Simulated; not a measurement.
The system is NbRu.

```xyz
2
Lattice="2.3289 -1.6371 0.0000 2.3289 1.6371 0.0000 -0.0145 0.0000 4.2371" Properties=species:S:1:pos:R:3 pbc="T T T"
Ru    2.3217    0.0000    2.1185
Nb    0.0000    0.0000    0.0000
```

The cell comes from a database or a generator and needn't be the stable form of this composition.

Base run:

| Property | Result |
| --- | --- |
| Program | unnamed code |
| Functional | PBEsol |
| Potentials or basis | all-electron LAPW, scalar-relativistic |
| Cutoff | 263 eV (chosen from the basis error) |
| Basis error allowed | 0.001 eV/atom |
| k mesh | 10 × 10 × 6 |
| Occupations | fermi-dirac, width 0.05 eV |
| Spin | no spin polarisation |

Its results: pressure -10.2 GPa.

The run is repeated on the same cell with these changes: functional from PBEsol to r2SCAN. What comes out?

Pressure -6.0 GPa.

Wall times with 2 atoms in the input: PBEsol band structure, 67 s; r2SCAN band structure, 80 s. They ran on one thread of Arm Neoverse V1. Each time covers all that its run computed. The hosts were shared, so the times are rough. The program was a development build.
